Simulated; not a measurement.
PtS (P4_2/mmc) from a database of computed structures: a single-point calculation in a plane-wave code (r2SCAN+rVV10). The cell was relaxed beforehand with r2SCAN+rVV10.

```yaml
crystal:
  lattice:
    - [3.4758507622, 0.0, 0.0]
    - [0.0, 3.4758507622, 0.0]
    - [0.0, 0.0, 6.1138927512]
  atoms:
    - { symbol: Pt, position: [0.5, 0.0, 0.5] }
    - { symbol: Pt, position: [0.0, 0.5, 0.0] }
    - { symbol: S, position: [0.0, 0.0, 0.75] }
    - { symbol: S, position: [0.0, 0.0, 0.25] }
kpoints:
  mp_grid: { grid: [8, 8, 6] }
  band_path:
    path:
      - [0.0, 0.0, 0.0]
      - [0.0, 0.5, 0.0]
      - [0.5, 0.5, 0.0]
      - [0.0, 0.0, 0.5]
      - [0.0, 0.5, 0.5]
      - [0.5, 0.5, 0.5]
    npoints: 1
hamiltonian:
  xc: r2scan
  dispersion: rvv10
scf:
  occupations: { method: fermi_dirac, width: 0.03 }
  n_extra_bands: 5
output:
  forces: true
  stress: true
  eigenvalues: true
  write_density: true
  write_potential: true
  elf: true
  volumetric_format: npy
```

In the abridged output below, numbers in square brackets stand for lines, or ends of lines, that were taken out.
```
Functional definition: r2SCAN+rVV10
Crystal: 4 atoms, lattice volume = 73.865 Å³
Basis set: ecut = 500 eV, 1855 PW (Γ)
Bands: 29, of which v1, the nominal top of the filled ones, is band 24 counted from 1 (23 counted from 0)
Symmetry: 16 space group operations
Space group: P42/mmc (ITA 131)
k-points: 60 of 384
rVV10 density: all electrons in the spheres
preconditioner: auto → none  [insulator: Δε(μ)=0.825 eV  σ=0.030 eV  ℏωp=24.4 eV]
SCF 1 converged in 6 iterations: F = -26880.244991 eV  dr2 = 5.97e-8
Free energy (F): -26880.244991 eV
Fermi energy:    12.568976 eV
--- Stress (GPa, compression-positive) ---
[1]
--- Band table (eV; the first three rows and the last of 60) ---
  k-point 0: bands = […, 9.9234, 9.9234, 9.9585, 10.1706, 10.2770, 10.6492, 15.9329, 15.9329, 16.3912, 17.8971, …]
  k-point 1: bands = […, 9.9788, 10.0894, 10.2546, 10.4645, 10.5148, 10.5148, 15.4387, 15.4387, 16.7693, 18.0608, …]
  k-point 2: bands = […, 9.9210, 10.0351, 10.1154, 10.1943, 11.3622, 11.3622, 14.4849, 14.4849, 17.6090, 18.4306, …]
  k-point 59: bands = […, 9.7017, 9.7017, 11.0344, 11.0344, 11.9260, 11.9260, 14.2362, 14.2362, 15.8096, 15.8096, …]
```

**Question.** What stood in the gaps? They hold the stress.

**Answer.**
```
[1]
       -0.109410       0.000000       0.000000
        0.000000      -0.109410       0.000000
        0.000000       0.000000      -0.019969
  P = ⅓ Tr σ = -0.0796 GPa (-0.796 kbar)
```

The file bands.tsv (bands near the Fermi energy, numbered from 0, rounded):
```tsv
# k_distance	band_19	band_20	band_21	band_22	band_23	band_24	band_25	band_26	band_27
# fermi_ev = 12.568976
# [0, 0, 0] at k_distance = 0.000000
# [0, 0.5, 0] at k_distance = 0.903834
# [0.5, 0.5, 0] at k_distance = 1.807668
# [0, 0, 0.5] at k_distance = 3.185300
# [0, 0.5, 0.5] at k_distance = 4.089134
# [0.5, 0.5, 0.5] at k_distance = 4.992968
# levels_relative_to = fermi_ev
0.000	-2.646	-2.611	-2.398	-2.292	-1.920	3.364	3.364	3.822	5.328
0.904	-2.774	-2.600	-1.370	-0.870	-0.706	1.155	2.535	2.738	5.157
1.808	-2.822	-2.822	-2.395	-0.427	-0.427	0.384	1.159	4.285	5.855
3.185	-2.690	-2.455	-2.455	-0.700	-0.700	1.344	1.344	5.835	5.835
4.089	-2.799	-2.451	-2.364	-2.305	-0.947	2.085	3.409	3.706	5.642
4.993	-2.867	-1.535	-1.535	-0.643	-0.643	1.667	1.667	3.241	3.241
```
In order the rows are Γ, X, M, Z, R, A.

Command: `dft run input.yaml --threads 2 --pin off --max-ram 29491MiB --backend cpu --events-out ev --progress --plain --runs-dir out`. It took 8.5 s on 2 threads of AMD EPYC 7R13 Processor (Zen 3), on a shared host, load about 0.8 per core; peak host memory 0.77 GiB.

The values are computed, spin-unpolarised, and not measurements.

No spin-orbit coupling is included; it can move band edges with weight on the heavy atoms by tenths of an eV.
